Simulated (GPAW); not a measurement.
Here is a GPAW 26.7.0 calculation.

run.py

```python
from ase import Atoms
from ase.dft.bandgap import bandgap
from ase.io import write
from gpaw import GPAW, PW

atoms = Atoms(['Si', 'Si', 'Si', 'O', 'O', 'O', 'O', 'O', 'O'],
              cell=[[5.0605222284, 0.0, 0.0],
                    [-2.5302611142, 4.3825408062, 0.0],
                    [0.0, 0.0, 5.54135331]],
              scaled_positions=[[0.5, 0.0, 0.0],
                                [0.5, 0.5, 0.6666666667],
                                [0.0, 0.5, 0.3333333333],
                                [0.20860537, 0.79139463, 0.1666666667],
                                [0.20860537, 0.41721074, 0.5],
                                [0.41721074, 0.20860537, 0.8333333333],
                                [0.79139463, 0.20860537, 0.1666666667],
                                [0.79139463, 0.58278926, 0.5],
                                [0.58278926, 0.79139463, 0.8333333333]],
              pbc=True)

calc = GPAW(mode=PW(800),
            xc='TB09',
            kpts={'size': (4, 4, 4), 'gamma': True},
            occupations={'name': 'fermi-dirac', 'width': 0.05},
            nbands=43,
            convergence={'density': 1e-05, 'energy': 1e-05},
            eigensolver='cg',
            maxiter=150,
            txt='gpaw.txt')
atoms.calc = calc
energy = atoms.get_potential_energy()
calc.write('gs.gpw')
write('result.traj', atoms)
print('Fermi level:', round(calc.get_fermi_level(), 4), 'eV')
print(f'Gap: {bandgap(calc)[0]:.4f} eV, direct: {bandgap(calc, direct=True)[0]:.4f} eV')
```

Potentials or basis: GPAW PAW data sets for LDA (gpaw-data 1.2.1), pw.

Launch:

```console
$ OMP_NUM_THREADS=1 python run.py
```

Task: Estimate the band gap on the k mesh.

Result: 8.70 eV, indirect (least direct gap 8.87 eV).

Caveat: a model potential gives levels but no total energy. A k mesh can miss the band edges.

The TB-mBJ single point behind this (9 atoms in its input) took 11 min of wall time on one thread of Arm Neoverse V2. The host was shared with other jobs, which can slow a run.
